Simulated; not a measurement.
# CSeN: input, output and frames of a trajectory

All numbers below come from an electronic-structure code, DFT PBEsol, scalar-relativistic, plane waves, PAW. Settings: plane waves to 420 eV, k-mesh 2×2×1 (shifted by 0.5, 0.5, 0.0 steps), Fermi–Dirac smearing 0.13 eV. The mesh is coarse. No spin polarisation.

24 atoms, starting at 1.04 times the perfect crystal's volume (space group P2_12_12_1); Langevin thermostat at 1500 K (friction 0.02 fs⁻¹), fixed cell; 79 steps of 2 fs. The run is short and not equilibrated.

The run converged.

The run took 7.1 min on 4 threads of Arm Neoverse V1, on a shared host, peak memory 1.1 GiB.

Command:
```bash
dft run input.yaml --threads 4 --pin off --max-ram 9216MiB --backend cpu --events-out ev --progress --plain --runs-dir out
```

Input:
```yaml
crystal:
  lattice:
    - [5.342215774, 0.0, 0.0]
    - [0.0, 6.5011105006, 0.0]
    - [0.0, 0.0, 15.5513628033]
  atoms:
    - { symbol: C, position: [0.1789681197, 0.9408635982, 0.0116347617] }
    - { symbol: C, position: [0.2753443161, 0.0028052019, 0.5199186562] }
    - { symbol: C, position: [0.8358348124, 0.4503377485, 0.5089083202] }
    - { symbol: C, position: [0.0571354777, 0.8141088883, 0.6937199697] }
    - { symbol: C, position: [0.7228797936, 0.5576624239, 0.9889692708] }
    - { symbol: C, position: [0.4208573812, 0.1741308315, 0.1842747106] }
    - { symbol: C, position: [0.8729833272, 0.3049830378, 0.7873653957] }
    - { symbol: C, position: [0.5638565836, 0.6680590551, 0.2880095518] }
    - { symbol: Se, position: [0.1506545062, 0.2948929726, 0.1450813267] }
    - { symbol: Se, position: [0.5191012535, 0.5654892336, 0.8893379145] }
    - { symbol: Se, position: [0.8359876328, 0.7683190652, 0.3505305696] }
    - { symbol: Se, position: [0.340757593, 0.6713569521, 0.6688821798] }
    - { symbol: Se, position: [0.0147974437, 0.4660614368, 0.4106719532] }
    - { symbol: Se, position: [0.9345808024, 0.9671983173, 0.0930879899] }
    - { symbol: Se, position: [0.57792308, 0.2035608483, 0.8415533992] }
    - { symbol: Se, position: [0.5182735612, -0.0032868243, 0.6042379377] }
    - { symbol: "N", position: [0.3263041942, 0.8916935243, 0.9551840236] }
    - { symbol: "N", position: [0.6118729858, 0.1087700865, 0.20977899] }
    - { symbol: "N", position: [0.858972715, 0.8940545798, 0.7122428247] }
    - { symbol: "N", position: [0.4332287903, 0.5698424629, 0.2413343787] }
    - { symbol: "N", position: [0.6974366378, 0.44648563, 0.5661350394] }
    - { symbol: "N", position: [0.8657157935, 0.5226322621, 0.0437925658] }
    - { symbol: "N", position: [0.0616176002, 0.3934133635, 0.768769844] }
    - { symbol: "N", position: [0.174526087, 0.0355917448, 0.4538146428] }
basis:
  ecutwfc: 420
kpoints:
  mp_grid: { grid: [2, 2, 1], shift: [0.5, 0.5, 0.0] }
hamiltonian:
  xc: pbesol
scf:
  occupations: { method: fermi_dirac, width: 0.1293 }
  lower_state_search: "off"
  convergence: { dr2_threshold: 1.0e-07 }
output:
  forces: true
  stress: true
md:
  timestep: 2.0
  n_steps: 79
  ensemble: nvt_langevin
  temperature: 1500.0
  initial_velocities: maxwell_boltzmann
  seed: 27238
  friction: 0.02
```

Output (its end):
```
...
  E_kinetic    = 2649.589977
  E_local      = -30403.195594  (includes V_loc(G=0)·N_el)
  E_nonlocal   = -4118.813397
  E_hartree    = 13935.970779
  E_xc         = -1647.857989
  E_vxc        = -1816.687378  (∫ρ·V_xc dr)
  E_paw        = -16692.622547  (= ΣΔE_a)
  E_vpaw       = 1521.093021  (= ΣTr[D̂ρ^β])
  E_aug_tail   = -0.003935  (compensation charges beyond the density's cutoff)
  E_ewald      = -12108.064814
  E_core_change = 8.461198  (= ΣΔE_core)
  E_smearing   = -0.008291  (= −TS)
  E_closure    = -0.000000  (closes the sum)
  Σ components = -48376.544613   (vs F -48376.544613, Δ=0.00e0)
--- Forces (eV/Å), atoms counted from 1 ---
  atom   1  C      2.91842122    -3.41371955    -2.75155064
  atom   2  C     -5.03637692    -0.75897404    -2.97144056
  atom   3  C      1.42677460     0.14294538    -1.41364135
  atom   4  C     -3.33936992     0.70059290     0.40920377
  atom   5  C     -3.91624104    -3.21810723    -4.17911082
  atom   6  C      2.61891008    -1.26862908     3.25564846
  atom   7  C     -1.70919287    -0.68696597     1.15395144
  atom   8  C      3.31488654     4.96164829     3.61583460
  atom   9  Se    -0.85773010    -0.09999441    -0.73111036
  atom  10  Se    -2.17632342     0.26511957    -1.31101230
  atom  11  Se    -0.74089775     1.23444672    -0.83614780
  atom  12  Se     0.35690992     1.10120160    -0.04730091
  atom  13  Se     0.67978393    -1.03589206     0.14541947
  atom  14  Se    -0.02391992     0.90455490     0.77964278
  atom  15  Se     0.10210786    -0.27691858     0.43909860
  atom  16  Se     1.49341218    -0.87907893     1.29529670
  atom  17  N     -2.40100775     2.52173518     1.88610169
  atom  18  N     -2.29103308    -1.07768599    -2.81528391
  atom  19  N      3.39931867    -1.74577242    -0.87283545
  atom  20  N     -3.04257616    -2.76267580    -3.18734721
  atom  21  N     -1.71301651    -0.14522601     2.08008016
  atom  22  N      5.64324160     3.57662461     5.49912752
  atom  23  N      1.91912163     1.25791769    -0.94197664
  atom  24  N      3.37483909     0.70282678     1.49944214
  max |Σ_I F_I| component: 8.94e-5 eV/Å
--- Stress (GPa, compression-positive) ---
        1.138325       1.998057       1.603534
        1.998056       3.021253       1.326093
        1.603535       1.326095       2.391278
  P = ⅓ Tr σ = 2.1836 GPa (21.836 kbar)
--- MD trajectory: 79 steps, t = 0.0 → 158.0 fs ---
  final state: T = 1654.4 K   F+E_penalty+E_count = -48376.54461250 eV   E_kin = 5.132369 eV
```

Frames along the run (Å, eV/Å; dE is the potential energy from the first frame):

```xyz
24
Lattice="5.342 0.000 0.000 0.000 6.501 0.000 0.000 0.000 15.551" Properties=species:S:1:pos:R:3:forces:R:3 pbc="T T T" time_fs=0.00 dE_eV=0.0000 T_K=1438
C     0.956    6.117    0.181    2.733   -1.679   -3.213
C     1.471    0.018    8.085    0.196    0.496   -1.065
C     4.465    2.928    7.914    0.107    0.214   -0.742
C     0.305    5.293   10.788   -3.538    1.466    1.342
C     3.862    3.625   15.380   -0.706   -0.485   -1.384
C     2.248    1.132    2.866    1.618   -1.153    0.965
C     4.664    1.983   12.245    1.314    0.889    0.180
C     3.012    4.343    4.479   -0.472   -1.962   -1.416
Se    0.805    1.917    2.256   -1.760    0.159   -0.804
Se    2.773    3.676   13.830   -0.136   -0.663    0.783
Se    4.466    4.995    5.451   -0.376    0.560    0.098
Se    1.820    4.365   10.402    0.113    0.748   -0.465
Se    0.079    3.030    6.387    0.372   -0.173   -0.887
Se    4.993    6.288    1.448    0.778    1.154    0.360
Se    3.087    1.323   13.087    1.551    1.353   -0.446
Se    2.769   -0.021    9.397   -0.511   -0.981    0.422
N     1.743    5.797   14.854   -2.660    1.454    3.084
N     3.269    0.707    3.262   -0.103   -0.255    0.008
N     4.589    5.812   11.076    3.554   -1.552   -0.866
N     2.314    3.705    3.753    0.938    1.653    1.533
N     3.726    2.903    8.804   -0.653   -0.172    1.229
N     4.625    3.398    0.681   -0.226    0.449    0.262
N     0.329    2.558   11.955   -2.096   -1.300    0.230
N     0.932    0.231    7.057   -0.036   -0.220    0.794
24
Lattice="5.342 0.000 0.000 0.000 6.501 0.000 0.000 0.000 15.551" Properties=species:S:1:pos:R:3:forces:R:3 pbc="T T T" time_fs=20.00 dE_eV=1.3138 T_K=846
C     1.017    5.986    0.140    0.515    0.148    0.154
C     1.597   -0.126    8.076    0.400    0.413    0.397
C     4.110    2.994    7.830    2.340   -0.961   -0.749
C     0.157    5.390   10.790    2.198   -1.271    0.592
C     4.100    3.548   15.189   -2.864    0.057   -3.916
C     2.169    0.913    2.875   -7.505    2.613   -2.610
C     4.695    1.923   12.183   -2.878   -1.472    1.326
C     3.255    4.363    4.236    0.311   -0.828    0.496
Se    0.779    2.011    2.379   -0.394   -1.723   -0.970
Se    2.828    3.595   13.896   -0.490   -0.022   -0.875
Se    4.434    5.001    5.475    0.637    1.129   -0.040
Se    1.816    4.427   10.363   -1.576    1.229   -0.067
Se    0.052    3.029    6.344   -1.965    0.283    0.930
Se    4.972    6.316    1.449    1.608    1.046   -0.589
Se    3.216    1.382   13.041   -0.440   -0.419    0.504
Se    2.785   -0.034    9.376    0.859   -1.007    1.535
N     1.936    5.801   14.962   -1.599    0.282    1.142
N     3.174    0.740    3.303    7.795   -2.482    3.185
N     4.669    5.875   11.451   -0.424    0.105   -0.414
N     2.593    3.635    3.616   -0.782    0.044   -0.633
N     3.905    2.600    8.917   -0.768    0.463   -0.227
N     4.559    3.440    0.660    2.698   -0.180    4.704
N     0.214    2.535   11.781    3.984    2.319   -1.936
N     0.861    0.202    7.253   -1.659    0.232   -1.939
24
Lattice="5.342 0.000 0.000 0.000 6.501 0.000 0.000 0.000 15.551" Properties=species:S:1:pos:R:3:forces:R:3 pbc="T T T" time_fs=40.00 dE_eV=0.9708 T_K=1172
C     0.988    5.965    0.039   -2.706    1.080    3.038
C     1.467    0.109    8.068   -0.230   -0.422    0.066
C     4.223    2.876    7.749    1.239    0.718   -2.767
C     0.230    5.263   10.865    3.023   -1.251   -1.232
C     4.045    3.440   15.096    3.496   -0.062    4.814
C     2.209    0.982    3.021    0.996    0.179    1.143
C     4.751    1.952   12.073   -0.214    0.321   -0.135
C     3.678    4.265    4.058   -3.615   -1.354   -1.105
Se    0.742    2.021    2.470    0.786   -2.098   -0.906
Se    2.852    3.579   13.883   -2.168   -0.419   -2.507
Se    4.457    5.040    5.532    0.300    1.579   -0.799
Se    1.760    4.497   10.415    1.386   -0.915   -1.225
Se   -0.021    3.115    6.346    0.918   -0.793   -0.430
Se    4.974    6.357    1.419    1.327    0.780   -0.577
Se    3.379    1.312   13.021   -0.625   -0.051    0.644
Se    2.842   -0.044    9.408   -1.339   -0.004   -0.596
N     2.028    5.813   15.125    1.854   -0.514   -1.541
N     3.220    0.556    3.490   -1.779    0.429   -1.045
N     4.761    5.762   11.471   -4.222    2.234    2.104
N     2.757    3.830    3.425    2.495    0.891    1.021
N     3.988    2.529    8.805   -1.683   -1.106    3.705
N     4.770    3.447    0.505   -1.634    0.168   -2.316
N     0.189    2.547   11.456    1.090    0.321   -0.396
N     0.549    0.078    7.321    1.304    0.288    1.044
24
Lattice="5.342 0.000 0.000 0.000 6.501 0.000 0.000 0.000 15.551" Properties=species:S:1:pos:R:3:forces:R:3 pbc="T T T" time_fs=60.00 dE_eV=1.9997 T_K=1111
C     0.926    6.207    0.273    3.621   -1.200   -1.684
C     1.246    0.296    8.213    0.957   -1.696    0.137
C     4.293    2.559    7.792   -0.140    1.249    2.378
C     0.299    5.301   11.235    0.812   -0.493   -1.034
C     3.980    3.275   15.375   -1.623    1.073   -2.710
C     2.351    1.132    3.144    1.751   -2.729    1.775
C     4.859    2.045   11.898    1.361   -0.423   -2.552
C     3.709    4.125    3.987   -0.294    1.603    1.776
Se    0.783    1.983    2.534    0.934   -1.234   -0.555
Se    2.837    3.542   13.763    1.021   -1.541    1.870
Se    4.361    5.095    5.556   -0.428   -0.092   -1.622
Se    1.765    4.507   10.447   -0.069   -0.108   -0.223
Se   -0.028    3.189    6.296    0.536   -1.601    1.155
Se    4.947    6.402    1.397   -0.947    1.366    1.961
Se    3.415    1.255   13.056    1.611    1.978   -1.356
Se    2.769   -0.071    9.374   -1.135    0.712    0.082
N     1.929    5.869   15.271   -1.663    0.773    0.264
N     3.238    0.426    3.605   -3.143    2.959   -1.802
N     4.552    5.670   11.406   -0.691    0.589    0.651
N     2.878    3.958    3.191   -0.255   -0.731   -0.771
N     3.961    2.545    8.950    0.116   -0.273   -3.281
N     4.910    3.505    0.479    0.381   -0.069    0.923
N     0.297    2.311   10.993   -2.852   -0.871    4.171
N     0.421   -0.027    7.441    0.138    0.757    0.446
24
Lattice="5.342 0.000 0.000 0.000 6.501 0.000 0.000 0.000 15.551" Properties=species:S:1:pos:R:3:forces:R:3 pbc="T T T" time_fs=80.00 dE_eV=1.0907 T_K=1166
C     1.149    6.456    0.414    0.430   -2.359   -1.597
C     1.209    0.209    8.230   -2.438   -1.102   -2.538
C     4.342    2.706    8.011   -0.328   -0.398    0.699
C     0.346    5.374   11.452   -2.748   -0.100   -1.367
C     3.860    3.374   15.244   -1.983    0.098   -2.750
C     2.167    1.011    3.249    1.480   -1.449    0.639
C     4.804    1.872   11.752   -0.968   -0.674    1.483
C     3.449    4.237    4.152    0.974    0.871    1.913
Se    0.862    1.932    2.541   -1.998    0.856   -1.086
Se    2.866    3.484   13.751   -0.646   -0.754   -0.633
Se    4.260    5.127    5.535    0.246   -0.309    0.385
Se    1.747    4.587   10.425   -0.882   -0.995    0.787
Se   -0.010    3.136    6.316   -1.133   -0.201    1.878
Se    4.900    6.520    1.429    1.914    1.079    0.381
Se    3.455    1.228   12.972    0.849    1.138   -0.939
Se    2.641   -0.105    9.389    0.132    1.200   -0.095
N     1.954    5.939   15.240   -1.424    1.671    1.519
N     3.104    0.395    3.612   -0.128    0.392    0.089
N     4.510    5.619   11.510    3.089   -0.221    0.664
N     3.074    3.991    3.097   -1.340   -1.195   -2.247
N     3.837    2.353    9.043    1.043    1.354   -3.022
N     4.646    3.443    0.507    2.700    0.116    3.299
N     0.401    2.124   11.112    0.253    0.346   -0.053
N     0.305    0.119    7.430    2.906    0.636    2.591
24
Lattice="5.342 0.000 0.000 0.000 6.501 0.000 0.000 0.000 15.551" Properties=species:S:1:pos:R:3:forces:R:3 pbc="T T T" time_fs=98.00 dE_eV=0.8338 T_K=1246
C     1.145    6.332    0.401   -1.566    0.222    0.159
C     1.148    0.139    8.247   -0.958    0.295   -1.054
C     4.446    2.878    7.933    0.100   -0.246   -1.110
C     0.248    5.232   11.303   -0.891    1.022    0.438
C     3.897    3.470   15.203    3.110   -0.715    4.614
C     2.196    0.759    3.350   -2.918    2.558   -1.741
C     4.824    1.703   11.825   -2.785   -0.625    1.981
C     3.201    4.291    4.181    2.769    1.829    6.958
Se    0.928    1.947    2.455    0.391   -1.185    0.531
Se    2.812    3.371   13.716    0.199    0.082    0.171
Se    4.180    5.124    5.577    0.051   -1.067   -0.117
Se    1.729    4.589   10.487   -0.275   -2.436    0.166
Se    0.018    3.054    6.372   -0.393    1.162   -0.385
Se    4.935    6.682    1.457    1.804   -0.062   -0.135
Se    3.482    1.210   12.919   -0.900   -0.417    0.828
Se    2.514   -0.089    9.438    0.722    1.702   -0.243
N     2.001    6.152   15.181    0.321   -0.201   -0.042
N     3.223    0.368    3.685    1.881   -0.776    1.100
N     4.647    5.797   11.726    0.551   -1.042   -0.396
N     2.996    4.080    3.106   -2.213   -2.065   -6.510
N     3.787    2.435    8.777   -0.699    0.184    1.156
N     4.590    3.397    0.673   -3.103    0.477   -4.877
N     0.383    2.165   11.323    3.724    1.913   -2.204
N     0.277    0.403    7.492    1.079   -0.606    0.711
24
Lattice="5.342 0.000 0.000 0.000 6.501 0.000 0.000 0.000 15.551" Properties=species:S:1:pos:R:3:forces:R:3 pbc="T T T" time_fs=118.00 dE_eV=2.1442 T_K=1393
C     0.998    6.478    0.207   -0.764    0.421    1.107
C     0.939    0.188    8.257    5.160   -1.482    4.394
C     4.460    3.061    7.866    0.938    0.088   -1.670
C     0.178    5.418   11.151    7.935   -4.869   -4.715
C     4.039    3.585   15.188    0.284   -0.983    4.904
C     2.281    0.806    3.414   -1.131    1.457   -1.128
C     4.953    1.885   12.129    1.259    0.768   -1.984
C     3.264    4.288    4.146   -1.379   -2.472   -3.738
Se    0.946    1.962    2.418    1.499   -0.235    1.262
Se    2.683    3.265   13.714    1.736    0.243    1.334
Se    4.181    5.085    5.613    0.125   -0.855   -1.125
Se    1.713    4.492   10.559   -0.935    0.515   -0.640
Se    0.059    3.033    6.382    0.488    1.298   -1.747
Se    4.987    6.842    1.492    0.070   -1.150   -0.816
Se    3.463    1.118   12.845   -0.012    0.647    1.099
Se    2.489    0.001    9.500   -1.756    0.127   -1.089
N     2.046    6.426   15.256    0.270   -0.394   -0.778
N     3.250    0.302    3.834   -0.376    0.256    0.137
N     4.745    5.865   11.787   -7.026    3.598    4.704
N     2.789    3.756    3.134    2.139    2.525    5.116
N     3.713    2.686    8.640   -2.500   -0.577    3.345
N     4.492    3.562    0.802   -1.855    0.286   -6.439
N     0.506    2.252   11.434   -1.202   -0.232    1.714
N     0.264    0.579    7.441   -2.966    1.018   -3.246
24
Lattice="5.342 0.000 0.000 0.000 6.501 0.000 0.000 0.000 15.551" Properties=species:S:1:pos:R:3:forces:R:3 pbc="T T T" time_fs=138.00 dE_eV=1.5987 T_K=1443
C     0.884    6.769   -0.067    3.279   -0.988    0.830
C     0.945    0.296    8.417    0.270    0.234   -1.861
C     4.311    3.123    7.876   -2.915   -2.450    3.477
C     0.371    5.546   11.072   -2.940    0.021    2.138
C     4.006    3.618   15.017    0.794   -0.612    3.115
C     2.341    1.059    3.170    3.355   -3.649    3.460
C     5.015    1.990   12.112   -1.707   -1.085    0.090
C     3.347    4.230    4.252   -2.173   -4.166   -3.079
Se    0.949    1.945    2.427    0.106    2.069    0.091
Se    2.747    3.184   13.748   -0.165    0.529   -0.233
Se    4.172    5.023    5.547    1.797    1.938    1.708
Se    1.623    4.439   10.556    1.916   -0.118   -1.572
Se    0.050    3.089    6.377   -0.811    0.519    0.534
Se    4.996    6.907    1.417   -0.320   -1.033   -1.231
Se    3.441    1.067   12.815    2.168    1.289    0.176
Se    2.480    0.094    9.497   -1.104   -0.389   -0.278
N     2.042    6.555   15.211   -3.511    0.613   -0.230
N     3.157    0.434    3.843   -3.153    2.424   -3.024
N     4.710    5.802   11.662    1.000    0.289   -1.120
N     2.881    3.375    3.547    0.861    2.775    1.273
N     3.581    2.781    8.810    3.103    1.998   -3.848
N     4.552    3.730    0.531   -0.952    0.061   -2.942
N     0.618    2.434   11.587   -0.001    0.212    0.361
N     0.238    0.493    7.473    1.104   -0.482    2.166
24
Lattice="5.342 0.000 0.000 0.000 6.501 0.000 0.000 0.000 15.551" Properties=species:S:1:pos:R:3:forces:R:3 pbc="T T T" time_fs=158.00 dE_eV=1.8483 T_K=1654
C     0.866    7.026    0.045    2.918   -3.414   -2.752
C     1.134    0.351    8.416   -5.036   -0.759   -2.971
C     4.208    2.991    7.794    1.427    0.143   -1.414
C     0.292    5.456   11.154   -3.339    0.701    0.409
C     3.944    3.456   15.134   -3.916   -3.218   -4.179
C     2.225    0.881    3.099    2.619   -1.269    3.256
C     4.928    1.921   11.887   -1.709   -0.687    1.154
C     3.292    3.919    4.347    3.315    4.962    3.616
Se    0.972    2.064    2.559   -0.858   -0.100   -0.731
Se    2.834    3.080   13.824   -2.176    0.265   -1.311
Se    4.333    4.970    5.503   -0.741    1.234   -0.836
Se    1.621    4.410   10.460    0.357    1.101   -0.047
Se    0.036    3.179    6.417    0.680   -1.036    0.145
Se    4.942    6.931    1.325   -0.024    0.905    0.780
Se    3.508    1.103   12.738    0.102   -0.277    0.439
Se    2.461    0.191    9.533    1.493   -0.879    1.295
N     1.670    6.476   14.865   -2.401    2.522    1.886
N     3.106    0.651    3.898   -2.291   -1.078   -2.815
N     4.567    5.966   11.411    3.399   -1.746   -0.873
N     2.859    3.026    3.832   -3.043   -2.763   -3.187
N     3.608    2.988    8.770   -1.713   -0.145    2.080
N     4.694    3.953    0.225    5.643    3.577    5.499
N     0.551    2.542   11.796    1.919    1.258   -0.942
N     0.093    0.237    7.792    3.375    0.703    1.499
```